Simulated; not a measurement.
A plane-wave DFT run (scalar-relativistic PAW potentials unless the input names others): input and command.

```yaml
crystal:
  lattice:
    - [0.0, 3.0212403724, 3.0212403724]
    - [3.0212403724, 0.0, 3.0212403724]
    - [3.0212403724, 3.0212403724, 0.0]
  atoms:
    - { symbol: Ag, position: [0.75, 0.75, 0.75] }
    - { symbol: Ag, position: [0.25, 0.25, 0.25] }
    - { symbol: S, position: [0.0, 0.0, 0.0] }
basis:
  ecutwfc: 420
kpoints:
  mp_grid: { grid: [12, 12, 12] }
hamiltonian:
  xc: pbe
scf:
  occupations: { method: gaussian, width: 0.1 }
  algorithm: direct_min
  lower_state_search: full
output:
  forces: true
  eigenvalues: true
  stress: true
```

```bash
dft run input.yaml --threads 1 --pin off --max-ram 2560MiB --backend cpu --events-out ev --progress --plain --runs-dir out
```

Abridged log:
```
Basis set: ecut = 420 eV, 1067 PW (Γ), exchange–correlation on 60×60×60 points (8 copies of the dense FFT grid, shifted against one another)
Bands: 27, of which v1, the nominal top of the filled ones, is band 22 counted from 1 (21 counted from 0)
Symmetry: 48 space group operations
k-points: 72 of 1728
SCF iter   1: F=—  HF=-16083.005570 eV  |F-HF|=—  |Δ(HF+E_count)|=         —  Δρ=2.84e-3  dr2=8.21e-3  ethr=1.77e-3  ⟨swp⟩=6.8  Hψ=8075  notcnv=0
SCF iter   2: F=—  HF=-16083.004224 eV  |F-HF|=—  |Δ(HF+E_count)|=   1.35e-3  Δρ=1.77e-3  dr2=1.85e-3  ethr=1.87e-5  ⟨swp⟩=3.1  Hψ=4658  notcnv=0  defer=2
SCF iter   3: F=—  HF=-16083.003701 eV  |F-HF|=—  |Δ(HF+E_count)|=   5.23e-4  Δρ=2.61e-4  dr2=2.39e-5  ethr=6.40e-8  ⟨swp⟩=3.5  Hψ=7772  notcnv=0
SCF iter   4: F=—  HF=-16083.003692 eV  |F-HF|=—  |Δ(HF+E_count)|=   9.37e-6  Δρ=1.83e-5  dr2=1.03e-7  ethr=5.44e-8  ⟨swp⟩=2.0  Hψ=3534  notcnv=0
SCF iter   5: F=-16083.003692 eV  HF=-16083.003692 eV  |F-HF|=1.82e-8  |Δ(HF+E_count)|=   2.49e-9  Δρ=6.33e-6  dr2=1.95e-8  ethr=2.34e-10  ⟨swp⟩=3.0  Hψ=4482  notcnv=0
SCF iter   6: F=-16083.003692 eV  HF=-16083.003692 eV  |F-HF|=1.86e-8  |Δ(HF+E_count)|=  1.82e-10  Δρ=6.42e-6  dr2=1.99e-8  ethr=4.43e-11  ⟨swp⟩=4.0  Hψ=5856  notcnv=0
SCF 1 converged in 6 iterations: F = -16083.003692 eV  dr2 = 1.99e-8
  Residual-converged pass: ⟨swp⟩=2.0  Hψ=3143  notcnv=0  max |occ|·‖R‖ = 6.5e-6 eV (tolerance 6.7e-6 eV) dr2=1.99e-8  dr2_onsite=2.28e-9  max |Δocc| = 3.3e-12
SCF converged after 6 iterations
Free energy (F): -16083.003692 eV
Harris-Foulkes:  -16083.003692 eV  (|F-HF|=1.86e-8)
Internal energy: -16083.002935 eV  (E = F + TS)
E sigma→0 (E₀):  -16083.003313 eV
Entropy (-TS):   -0.000757 eV (-0.252 meV/atom)
Fermi energy:    13.039504 eV
--- Forces (eV/Å), atoms counted from 1 ---
  atom   1  Ag     0.00000000     0.00000000     0.00000000
  atom   2  Ag     0.00000000     0.00000000     0.00000000
  atom   3  S      0.00000000     0.00000000     0.00000000
--- Stress (GPa, compression-positive) ---
        7.746839       0.000000       0.000000
        0.000000       7.746839       0.000000
        0.000000       0.000000       7.746839
  P = ⅓ Tr σ = 7.7468 GPa (77.468 kbar)
```

Apart from outputs and empty bands, the input differs from a reference run on usual settings in scf.algorithm: not typed → "direct_min"; scf.lower_state_search: not typed → "full". The reference, at the same geometry (not necessarily relaxed), gave pressure 7.75 GPa, largest force 0.000 eV/Å, no gap on the mesh. This run converged in 6 SCF iterations (reference: 7) with an energy at zero smearing within 0.01 meV/atom of the reference's, pressure 7.75 GPa, largest force 0.000 eV/Å, no gap on the mesh.

Time: 41 s on 1 thread of Arm Neoverse V1, on a shared host, peak memory 0.5 GiB.